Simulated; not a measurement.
The cell is SrZrS3 (Pnma) from a database of computed structures; cell and atoms were relaxed with r2SCAN. Sr is surrounded by 8 S at 3.07–3.36 Å; Zr is surrounded by 6 S at 2.45–2.64 Å; S is surrounded by 2 Zr at 2.58 Å and 3 Sr at 3.12–3.36 Å; S is surrounded by 1 Zr at 2.45 Å and 4 Sr at 3.07–3.11 Å; S is surrounded by 3 Zr at 2.60–2.64 Å and 1 Sr at 3.07 Å.

Space group Pnma (No. 62). a = 8.624 Å, b = 3.838 Å, c = 13.966 Å, α = 90.00°, β = 90.00°, γ = 90.00°
```csv
atom,site,symmetry,x,y,z
Sr,4c,.m.,0.0637,0.2500,0.1802
Zr,4c,.m.,0.6731,0.7500,0.0561
S,4c,.m.,0.6636,0.7500,0.4847
S,4c,.m.,0.2077,0.2500,0.7846
S,4c,.m.,0.4868,0.2500,0.1055
```

4 runs of a plane-wave code on this cell differ in the functional (and in the settings that go with it). Levels are in eV from each run's valence top; v1 is the last filled band, c1 the first empty one.

Run A, mean stress 0.0 GPa (compression positive):
```tsv
point	v2	v1	c1	c2
Γ	-0.20	0.00	0.91	1.19
X	-0.74	-0.74	1.39	1.39
S	-1.28	-1.28	2.04	2.04
Y	-1.13	-1.13	1.79	1.79
```

Run B, mean stress +0.4 GPa (compression positive):
```tsv
point	v2	v1	c1	c2
Γ	-0.20	0.00	0.60	0.90
X	-0.72	-0.72	1.08	1.08
S	-1.26	-1.26	1.72	1.72
Y	-1.09	-1.09	1.47	1.47
```

Run C, mean stress -0.7 GPa (compression positive):
```tsv
point	v2	v1	c1	c2
Γ	-0.22	0.00	2.07	2.38
X	-0.80	-0.80	2.61	2.61
S	-1.41	-1.41	3.29	3.29
Y	-1.25	-1.25	3.01	3.01
```

Run D, mean stress -0.7 GPa (compression positive):
```tsv
point	v2	v1	c1	c2
Γ	-0.22	0.00	1.39	1.69
X	-0.79	-0.79	1.91	1.91
S	-1.38	-1.38	2.58	2.58
Y	-1.23	-1.23	2.31	2.31
```

Problem. Match the runs to PBE, r2SCAN, HSE06, PBE0.

Solution. A is r2SCAN, B is PBE, C is PBE0, D is HSE06. In order of the gap: PBE 0.60, r2SCAN 0.91, HSE06 1.39, PBE0 2.07 eV. The stress vanishes for r2SCAN, which relaxed the cell.

The values are computed, spin-unpolarised, and not measurements.

The stress of a hybrid is loosely converged in these runs.

The meshes of the hybrids are coarse, so their gaps aren't converged to the digits shown.

Wall times with 20 atoms in the input: r2SCAN single point, 8.9 s; PBE band structure, 13 s; PBE relaxation, 26 s; r2SCAN relaxation, 32 s; HSE06 single point, 2 min; PBE0 single point, 2.3 min. They ran on one NVIDIA H100 GPU, with 2 threads of AMD EPYC 7R13 (Zen 3). This isn't a like-for-like benchmark. The hosts were shared with other jobs. The program was a development build.
